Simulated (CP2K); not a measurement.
## Ni3Pt under changes of volume

One of the cells (11.904 Å³/atom); the others are scaled copies at fixed shape and fractional positions:

```
Pt Ni
1.0
     3.62457    0.00000    0.00000
     0.00000    3.62457    0.00000
     0.00000    0.00000    3.62457
Pt Ni
1 3
Direct
  0.00000 0.00000 0.00000
  0.50000 0.50000 0.00000
  0.00000 0.50000 0.50000
  0.50000 0.00000 0.50000
```

The cell comes from a database or a generator and needn't be the stable form of this composition.

- Program: CP2K 2026.2
- Functional: PBEsol
- Potentials or basis: GTH_POTENTIALS Pt GTH-PBE-q18, Ni GTH-PBE-q18; TZVP-MOLOPT-SR-GTH basis
- Density cutoff: 8163 eV
- k mesh: 7 × 7 × 7
- Occupations: fermi-dirac, width 0.05 eV
- Spin: collinear spin, ferromagnetic start
- Starting moments: [0.0, 1.0, 1.0, 1.0] μB

```tsv
volume (Å³/atom)	energy over the lowest point (meV/atom)	pressure (GPa)	moment (μB per cell)
11.190	?	?	?
11.428	4.18	5.7	2.10
11.666	0.00	0.5	2.17
11.904	3.15	-4.1	2.27
12.143	12.54	-8.1	2.41
12.381	29.03	-11.7	2.56
12.619	48.76	-14.9	2.66
```

What does the run at 11.190 Å³/atom give?

Energy over the lowest point 16.78 meV/atom; pressure 11.7 GPa; moment 2.05 μB per cell.

Worked out: A Birch-Murnaghan fit of order 3 (a polynomial in V^(-2/3)) to the other rows has its minimum at 11.68 Å³/atom with B0 = V·E''(V) = 251 GPa and B' = 6.4. It gives 17.60 meV/atom at 11.190 Å³/atom, against the run's 16.78, and -dE/dV = 12.3 GPa, against 11.7. A parabola through the other rows of the moment, of slope 0.309 μB per Å³/atom there, extrapolates to 2.01 μB, against the run's 2.05.

Energies are extrapolated to zero smearing.

Caveats: the potentials were made for another functional, which shifts forces and pressure; the basis of atomic orbitals isn't converged, which shifts pressures, moduli and gaps.

Timing: 7 timed runs behind this (PBEsol single point; inputs of 4 atoms) needed 3.3 to 6.4 min of wall time each (median 4.5 min), on 3 MPI ranks of Arm Neoverse V2. Launch command: `OMP_NUM_THREADS=1 mpirun -n 3 cp2k.psmp -i ni3pt_eos.inp -o ni3pt_eos.out`. The hosts were shared with other jobs, which can slow a run.
